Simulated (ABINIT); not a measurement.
Crystal: BaH2.

```
Ba H
1.0
     4.46203    0.00000    0.00000
    -2.23101    3.86423    0.00000
     0.00000    0.00000    6.05529
Ba H
2 4
Cartesian
  0.0000 2.5762 1.5138
  2.2310 1.2881 4.5415
  0.0000 0.0000 0.0000
  0.0000 0.0000 3.0276
  2.2310 1.2881 1.5138
  0.0000 2.5762 4.5415
```

The cell comes from a database or a generator and needn't be the stable form of this composition.

Base run:

| Quantity | Value |
| --- | --- |
| Program | ABINIT 10.8.3 (patched build) |
| Functional | PBE |
| Potentials or basis | JTH PAW PBE v2.0 |
| Cutoff | 680 eV |
| k mesh | 9 × 9 × 6 |
| Occupations | fermi-dirac, width 0.05 eV |
| Spin | no spin polarisation |

Its results: band gap on the k mesh 1.67 eV, indirect (least direct gap 2.75 eV); pressure -0.1 GPa.

Q: The run is repeated on the same cell with these changes: k mesh from 9 × 9 × 6 to 4 × 4 × 3. What comes out?

A: Band gap on the k mesh 2.20 eV, indirect (least direct gap 2.76 eV); pressure -0.1 GPa.

Caveats: this set's barium file shifts pressures by 1.5 GPa and gaps by 0.1 eV against other sets; spin-orbit coupling is left out, which moves the levels of the heavy elements; an odd mesh through Γ misses points on the zone boundary, where band edges often lie.

Of two timed runs behind this (PBE single point; inputs of 6 atoms), the shorter needed 21 s of wall time and the longer 1.7 min, on one thread of Arm Neoverse V1. Launch command: `abinit run.abi > log 2>&1`. The hosts were shared with other jobs, which can slow a run.
